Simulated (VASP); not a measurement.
# Cd3Se (I4/mmm) in VASP: reference runs

Aim: a first look at Cd3Se with PBE, on the cell as given and on a disturbed one.

Program: VASP 6.6.1. These are calculated values, not measurements. Logs are shortened: lines on timing, memory, paths and dates and some standing lists are left out, and cuts for length are marked.

## Step 1: Starting point

It takes space group I4/mmm (No. 139, tetragonal). Conventional cell: a = 4.082 Å, b = 4.082 Å, c = 12.174 Å, α = 90.00°, β = 90.00°, γ = 90.00°. Cd (site symmetry 4/mmm) has 4 Se at 2.89 Å as nearest neighbours. Around Cd (site symmetry -4m2) lie 4 Cd at 2.89 Å. Se (site symmetry 4/mmm) is surrounded by 4 Cd at 2.89 Å.

The cell comes from a database or a generator and needn't be the stable form of this composition.

## Step 2: Single point, PBE

INCAR

```
PREC = Accurate ; ENCUT = 520
EDIFF = 1E-7 ; ISMEAR = -1
SIGMA = 0.05 ; LREAL = F
LASPH = T ; NELM = 100
ALGO = Normal ; ISIF = 2
LWAVE = F ; LCHARG = F
GGA = PE ; NBANDS = 29
```

KPOINTS

```
Automatic mesh
0
Gamma
  9 9 9
```

POSCAR

```
Cd3Se
1.0
   -2.0409530000      2.0409530000      6.0870800000
    2.0409530000     -2.0409530000      6.0870800000
    2.0409530000      2.0409530000     -6.0870800000
Cd Se
3 1
Direct
    0.5000000000      0.5000000000      0.0000000000
    0.2500000000      0.7500000000      0.5000000000
    0.7500000000      0.2500000000      0.5000000000
    0.0000000000      0.0000000000      0.0000000000
```

Potentials or basis: VASP PAW PBE potentials, release 64 (Cd, Se).

Run with:

```bash
> cat potpaw_PBE.64/Cd/POTCAR potpaw_PBE.64/Se/POTCAR > POTCAR
> mpirun -np 1 vasp_std > vasp.out
```

OUTCAR:

```text
PREC = Accurate
   ENCUT = 520
   EDIFF = 1E-7
   ISMEAR = -1
   LREAL = F
   LASPH = T
   NELM = 100
   ISIF = 2
   GGA = PE

 ion  position               nearest neighbor table
   1  0.500  0.500  0.000-   4 2.89   4 2.89   4 2.89   4 2.89   3 3.66   2 3.66   3 3.66   3 3.66
                             2 3.66   2 3.66   3 3.66   2 3.66
   2  0.250  0.750  0.500-   3 2.89   3 2.89   3 2.89   3 2.89   1 3.66   1 3.66   1 3.66   1 3.66

   3  0.750  0.250  0.500-   2 2.89   2 2.89   2 2.89   2 2.89   1 3.66   1 3.66   1 3.66   1 3.66

   4  0.000  0.000  0.000-   1 2.89   1 2.89   1 2.89   1 2.89

  LATTYP: Found a body centered tetragonal cell.
 ALAT       =     4.0819060000
 C/A-ratio  =     2.9824694640

  Lattice vectors:

 A1 = (  -2.0409530000,   2.0409530000,   6.0870800000)
 A2 = (   2.0409530000,  -2.0409530000,   6.0870800000)
 A3 = (   2.0409530000,   2.0409530000,  -6.0870800000)

Analysis of symmetry for initial positions (statically):
=====================================================================
 Subroutine PRICEL returns:
 Original cell was already a primitive cell.

 Routine SETGRP: Setting up the symmetry group for a
 body centered tetragonal supercell.

 Subroutine GETGRP returns: Found 16 space group operations
 (whereof 16 operations were pure point group operations)
 out of a pool of 16 trial point group operations.

The static configuration has the point symmetry D_4h.

Analysis of symmetry for dynamics (positions and initial velocities):
=====================================================================
 Subroutine PRICEL returns:
 Original cell was already a primitive cell.

 Routine SETGRP: Setting up the symmetry group for a
 body centered tetragonal supercell.

 Subroutine GETGRP returns: Found 16 space group operations
 (whereof 16 operations were pure point group operations)
 out of a pool of 16 trial point group operations.

The dynamic configuration has the point symmetry D_4h.

 Subroutine INISYM returns: Found 16 space group operations
 (whereof 16 operations are pure point group operations),
 and found     1 'primitive' translations

----------------------------------------------------------------------------------------

                                     Primitive cell

  volume of cell :     101.4227

[... 91 lines left out ...]
   NELM   =    100;   NELMIN=  2; NELMDL= -5     # of ELM steps
   EDIFF  = 0.1E-06   stopping-criterion for ELM
   LREAL  =      F    real-space projection
   EDIFFG = 0.1E-05   stopping-criterion for IOM
   NSW    =      0    number of steps for IOM
   IBRION =     -1    ionic relax: 0-MD 1-quasi-New 2-CG
   NFREE  =      0    steps in history (QN), initial steepest desc. (CG)
   ISIF   =      2    stress and relaxation
   ISYM   =      2    0-nonsym 1-usesym 2-fastsym
   POTIM  = 0.5000    time-step for ionic-motion
   TEBEG  =    0.0;   TEEND  =   0.0 temperature during run
   PSTRESS=    0.0 pullay stress
   NELECT =      42.0000    total number of electrons
   NUPDOWN=      -1.0000    fix difference up-down
   EMIN   =  10.00;   EMAX   =-10.00  energy-range for DOS
   EFERMI =   0.00;   METHOD = LEGACY
   ISMEAR =    -1;   SIGMA  =   0.05  broadening in eV -4-tet -1-fermi 0-gaus
   EFERMI_NEDOS =   21; number of points for ismear=-14 and -15
   IALGO  =     38    algorithm
   IMIX   =      4    mixing-type and parameters
     AMIX     =   0.40;   BMIX     =  1.00
     AMIX_MAG =   1.60;   BMIX_MAG =  1.00
  volume/ion in A,a.u.               =      25.36       171.11
  Fermi-wavevector in a.u.,A,eV,Ry     =   1.220243  2.305925 20.258973  1.488993
  Thomas-Fermi vector in A             =   2.355467
   LORBIT       =      0    0 simple, 1 ext, 2 COOP (PROOUT), +10 PAW based schemes
   GGA     = PE    functional components
   LHFCALC =     F    Hartree Fock is set to
   AEXX    =    0.0000 exact exchange contribution
   IVDW    =     0    specifies the selected vdW correction
   LEPSILON=     F    determine dielectric tensor
   LRPA    =     F    only Hartree local field effects (RPA)
 non-spin polarized calculation
  energy-cutoff  :      520.00
  volume of cell :      101.42
 maximum number of plane-waves:      2767
 NGX is ok and might be reduce to    50
   NGX = 25   NGY = 25   NGZ = 25

 number of electron      41.9999997 magnetization

 Free energy of the ion-electron system (eV)
  ---------------------------------------------------
  ext. energy  EPLUGINS =         0.00000000
  ---------------------------------------------------
  free energy    TOTEN  =        -5.96421789 eV

  energy without entropy =       -5.95576049  energy(sigma->0) =       -5.95998919

 E-fermi :   2.0633     XC(G=0):  -9.9519

 val. band max:        2.0586833794   @ k =  -0.1111  -0.3333   0.1111
 cond. band min:       2.0733652920   @ k =  -0.1111  -0.2222   0.1111
 fundamental gap:      0.0146819127
 Fermi energy:         2.0633242563

 k-point     1 :       0.0000    0.0000    0.0000
  band No.  band energies     occupation
      1     -10.8494      2.00000
      2      -7.4584      2.00000
      3      -7.2037      2.00000
      4      -7.0498      2.00000
      5      -6.6678      2.00000
      6      -6.6678      2.00000
[... 757 lines left out ...]
     28      10.6691      0.00000
     29      11.1391      0.00000

 [... further k-points ...]

------------------------ aborting loop because EDIFF is reached ----------------------------------------

  FORCE on cell =-STRESS in cart. coord.  units (eV):
  Direction    XX          YY          ZZ          XY          YZ          ZX
  --------------------------------------------------------------------------------------
  -------------------------------------------------------------------------------------
  Total       -0.4158339     -0.4158339      0.3076768      0.0000000      0.0000000      0.0000000
  in kB       -6.5689425     -6.5689425      4.8603815      0.0000000      0.0000000      0.0000000
  external PRESSURE =      -2.7591678 kB  Pullay stress =       0.0000000 kB

 VOLUME and BASIS-vectors are now :
 -----------------------------------------------------------------------------
  energy-cutoff  :      520.00
  volume of cell :      101.42
      direct lattice vectors                 reciprocal lattice vectors
    -2.040953000  2.040953000  6.087080000     0.000000000  0.244983593  0.082141191
     2.040953000 -2.040953000  6.087080000     0.244983593  0.000000000  0.082141191
     2.040953000  2.040953000 -6.087080000     0.244983593  0.244983593  0.000000000

 POSITION                                       TOTAL-FORCE (eV/Angst)
 -----------------------------------------------------------------------------------
      0.00000      0.00000      6.08708        -0.000000      0.000000     -0.000000
      2.04095      0.00000      3.04354        -0.000000      0.000000      0.000000
      0.00000      2.04095      3.04354         0.000000     -0.000000     -0.000000
      0.00000      0.00000      0.00000        -0.000000      0.000000     -0.000000
 -----------------------------------------------------------------------------------
    total drift:                               -0.000000      0.000000      0.000000

  FREE ENERGIE OF THE ION-ELECTRON SYSTEM (eV)
  ---------------------------------------------------
  free  energy   TOTEN  =        -5.9642178859 eV

  energy  without entropy=       -5.9557604928  energy(sigma->0) =       -5.95998919
```

OSZICAR:

```text
N       E                     dE             d eps       ncg     rms          rms(c)
DAV:   1     0.299518712999E+03    0.29952E+03   -0.21284E+04  4350   0.137E+03
DAV:   2     0.505426567051E+01   -0.29446E+03   -0.28420E+03  4645   0.357E+02
DAV:   3    -0.657648556913E+01   -0.11631E+02   -0.11552E+02  4983   0.724E+01
DAV:   4    -0.664061523346E+01   -0.64130E-01   -0.64084E-01  4660   0.469E+00
DAV:   5    -0.664081428963E+01   -0.19906E-03   -0.19905E-03  4930   0.253E-01    0.549E+00
DAV:   6    -0.598168829078E+01    0.65913E+00   -0.20646E+00  4832   0.833E+00    0.456E+00
DAV:   7    -0.596915423445E+01    0.12534E-01   -0.24803E-01  4720   0.227E+00    0.253E+00
DAV:   8    -0.596487611264E+01    0.42781E-02   -0.27074E-02  4685   0.125E+00    0.229E-01
DAV:   9    -0.596406610523E+01    0.81001E-03   -0.39729E-03  4786   0.400E-01    0.116E-01
DAV:  10    -0.596419151782E+01   -0.12541E-03   -0.59377E-04  4715   0.140E-01    0.467E-02
DAV:  11    -0.596421808579E+01   -0.26568E-04   -0.50325E-05  4815   0.646E-02    0.679E-03
DAV:  12    -0.596421788962E+01    0.19617E-06   -0.20519E-06  4715   0.134E-02    0.370E-03
DAV:  13    -0.596421788593E+01    0.36871E-08   -0.40672E-07  4539   0.434E-03
   1 F= -.59642179E+01 E0= -.59599892E+01  d E =-.845739E-02
```

Run time: 5.9 min. Hardware: 1 thread of Intel Xeon Platinum 8259CL at 2.50GHz (Skylake/Cascade Lake), shared host; peak memory 0.46 GiB.

Results:

```yaml
Free_energy: -5.9642 eV
Pressure: -0.3 GPa
Band_gap_on_the_k_mesh: none (metal or under the smearing width)
```

Levels at points of the mesh, in eV from the Fermi level:
```csv
k point,band 19,band 20,band 21,band 22,band 23,band 24
"(0.00, 0.00, 0.00)",-1.93,-1.93,-0.57,2.35,2.73,2.73
```

## Step 3: Single point, PBE (atoms moved at random, drawn with an rms of 0.05 Å)

INCAR

```
  ALGO = Normal
  EDIFF = 1E-7
  ENCUT = 520
  GGA = PE
  ISIF = 2
  ISMEAR = -1
  LASPH = True
  LCHARG = False
  LREAL = False
  LWAVE = False
  NBANDS = 29
  NELM = 80
  PREC = Accurate
  SIGMA = 0.05
```

KPOINTS

```
k-points
0
Gamma
  9 9 9
```

POSCAR

```
Cd3Se
1.0
   -2.0409530000      2.0409530000      6.0870800000
    2.0409530000     -2.0409530000      6.0870800000
    2.0409530000      2.0409530000     -6.0870800000
Cd Se
3 1
Direct
    0.5021220000      0.5161140000      0.0205560000
    0.2557760000      0.7534970000      0.5022830000
    0.7477420000      0.2477530000      0.4918450000
    0.0123490000      0.0105730000      0.0210800000
```

Potentials or basis: VASP PAW PBE potentials, release 64 (Cd, Se).

Run with:

```bash
> cat potpaw_PBE.64/Cd/POTCAR potpaw_PBE.64/Se/POTCAR > POTCAR
> mpirun -np 1 vasp_std > vasp.out
```

OUTCAR:

```text
EDIFF = 1E-7
   ENCUT = 520
   GGA = PE
   ISIF = 2
   ISMEAR = -1
   LASPH = True
   LREAL = False
   NELM = 80
   PREC = Accurate

 ion  position               nearest neighbor table
   1  0.502  0.516  0.021-   4 2.84   4 2.89   4 2.89   4 2.93   2 3.58   3 3.62   3 3.65   3 3.65
                             2 3.66   2 3.71   2 3.71   3 3.74
   2  0.256  0.753  0.502-   3 2.86   3 2.88   3 2.89   3 2.92   1 3.58   1 3.66   1 3.71   1 3.71

   3  0.748  0.248  0.492-   2 2.86   2 2.88   2 2.89   2 2.92   1 3.62   1 3.65   1 3.65   1 3.74
[... 973 lines left out ...]
  --------------------------------------------------------------------------------------
  -------------------------------------------------------------------------------------
  Total       -0.3699779     -0.4007131      0.3139709     -0.0102985      0.0000510     -0.0014612
  in kB       -5.8445536     -6.3300794      4.9598093     -0.1626856      0.0008057     -0.0230819
  external PRESSURE =      -2.4049413 kB  Pullay stress =       0.0000000 kB

 VOLUME and BASIS-vectors are now :
 -----------------------------------------------------------------------------
  energy-cutoff  :      520.00
  volume of cell :      101.42
      direct lattice vectors                 reciprocal lattice vectors
    -2.040953000  2.040953000  6.087080000     0.000000000  0.244983593  0.082141191
     2.040953000 -2.040953000  6.087080000     0.244983593  0.000000000  0.082141191
     2.040953000  2.040953000 -6.087080000     0.244983593  0.244983593  0.000000000

 POSITION                                       TOTAL-FORCE (eV/Angst)
 -----------------------------------------------------------------------------------
      0.07051      0.01340      6.07296        -0.053854      0.048838      0.013059
      2.04096      0.00931      3.08609        -0.065991     -0.103892     -0.014116
     -0.01662      2.02429      3.06576         0.052465      0.083309     -0.028510
      0.03940      0.04665      0.01121         0.067380     -0.028255      0.029567
 -----------------------------------------------------------------------------------
    total drift:                               -0.000201     -0.000023     -0.000258

  FREE ENERGIE OF THE ION-ELECTRON SYSTEM (eV)
  ---------------------------------------------------
  free  energy   TOTEN  =        -5.9611832108 eV

  energy  without entropy=       -5.9527649727  energy(sigma->0) =       -5.95697409
```

Wall time 34 min (1 thread of Intel Xeon Platinum 8259CL at 2.50GHz (Skylake/Cascade Lake), shared host); peak memory 1 GiB.

What came out:

```
Free energy            : -5.9612 eV
Pressure               : -0.2 GPa
Largest force          : 0.124 eV/Å
Band gap on the k mesh : none (metal or under the smearing width)
```

Forces on the atoms (eV/Å):
```
Cd  -0.054  0.049  0.013
Cd  -0.066 -0.104 -0.014
Cd   0.052  0.083 -0.029
Se   0.067 -0.028  0.030
```

Stress tensor (GPa, compression positive):
```
-0.58 -0.02  0.00
-0.02 -0.63  0.00
 0.00  0.00  0.50
```

Levels at points of the mesh, in eV from the Fermi level:
```csv
k point,band 17,band 18,band 19,band 20,band 21,band 22,band 23,band 24,band 25,band 26
"(0.00, 0.00, 0.00)",-5.61,-3.53,-1.93,-1.93,-0.57,2.32,2.73,2.76,4.31,4.86
```
